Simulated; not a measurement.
# Nb₂O₅: ¹⁷O NMR of the central transition

Cell: a structure deposited in the COD, atoms as given.

Space group C2/c (No. 15); a = 12.7300, b = 4.8800, c = 5.5600 Å, β = 105.05°.

| site | Wyckoff | site symmetry | x | y | z |
| --- | --- | --- | --- | --- | --- |
| Nb | 8f | 1 | 0.6400 | 0.2620 | 0.2490 |
| O5 | 8f | 1 | 0.3890 | 0.9460 | 0.0310 |
| O9 | 8f | 1 | 0.7950 | 0.0740 | 0.3750 |
| O13 | 4e | 2 | 0.5000 | 0.4010 | 0.2500 |

One atom of each set is listed; the run and its k-mesh use a cell of 14 atoms with edges of 6.82, 6.82, 5.56 Å.

All values are calculated (DFT, PBE, plane waves and PAW, scalar-relativistic, 420 eV cutoff, Γ-centred 5×5×5 k-points, Fermi–Dirac smearing 0.02 eV), not measured.

¹⁷O has I = 5/2 and Q = -25.58 mb (Pyykkö 2018); at 9.4 T its Larmor frequency is ν₀ = 54.3 MHz. Only the quadrupole interaction is simulated: positions count from each site's isotropic chemical shift, and J coupling is left out, as are shift anisotropy and dipolar coupling, which fast spinning averages.

(1) Give C_Q, η, the quadrupolar product P_Q = |C_Q|(1 + η²/3)^½, the second-order isotropic shift and the breadth of the pattern (fast magic-angle spinning) for each O site.

## Answers

(1) 

| site | first shell | C_Q (MHz) | η | P_Q (MHz) | δ_QIS (ppm) | breadth (kHz) |
| --- | --- | --- | --- | --- | --- | --- |
| O5 | 2 Nb at 1.81–2.06 Å, angle 154° | -0.662 | 0.88 | 0.742 | -1.12 | 0.136 |
| O9 | 3 Nb at 1.94–2.19 Å | 2.09 | 0.25 | 2.11 | -9.08 | 1.12 |
| O13 | 2 Nb at 1.91 Å, angle 138° | 1.26 | 0.90 | 1.42 | -4.11 | 0.498 |

δ_QIS = −(ν_Q²/30ν₀²)[I(I+1) − 3/4](1 + η²/3) × 10⁶ ppm with ν_Q = 3|C_Q|/[2I(2I−1)]; it falls as 1/B₀² in ppm, and the breadth as 1/B₀ in kHz.

At this cell the PBE pressure is 6 GPa, so with PBE the cell would grow if it were relaxed. The largest force is 0.4 eV/Å, so the atoms aren't at the calculated equilibrium and relaxing them would move these values. Without spin–orbit coupling (the program notes it for Nb) the gradients can shift by some per cent, and by up to a factor of two, as the program warns.

Timing: the run behind this (14 atoms in its input) needed 6.6 s on 4 threads of Intel Xeon Platinum 8488C (Sapphire Rapids), with a peak memory of 0.89 GiB. Command: `dft run input.yaml --threads 4 --pin off --max-ram 8192MiB --backend cpu --events-out ev --progress --plain --runs-dir out`. The host was shared, and the program was a development build.
